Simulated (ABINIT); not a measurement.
TaN:

```
Ta N
1.0
     0.00000    2.21132    2.21132
     2.21132    0.00000    2.21132
     2.21132    2.21132    0.00000
Ta N
1 1
Direct
  0.50000 0.50000 0.50000
  0.00000 0.00000 0.00000
```

The cell comes from a database or a generator and needn't be the stable form of this composition.

Base run:

* Program: ABINIT 10.8.3 (patched build)
* Functional: PBE
* Potentials or basis: JTH PAW PBE v2.0
* Cutoff: 707 eV
* k mesh: 10 × 10 × 10
* Occupations: fermi-dirac, width 0.05 eV
* Spin: spin-orbit coupling, no magnetisation

Its results: band gap on the k mesh none (metal or under the smearing width); pressure -1.0 GPa.

**Question.** The run is repeated on the same cell with these changes: spin from spin-orbit coupling, no magnetisation to no spin polarisation. What comes out?

**Answer.** Band gap on the k mesh none (metal or under the smearing width); pressure -1.6 GPa.

Caveats: spin-orbit coupling is left out, which moves the levels of the heavy elements (some runs).

Wall-clock times with 2 atoms in the input: PBE band structure, 83 s; PBE band structure with spin-orbit coupling, 7.6 min. They ran on one thread of Intel Xeon Platinum 8259CL (Skylake/Cascade Lake). Each time covers all that its run computed. The hosts were shared, so the times are rough.
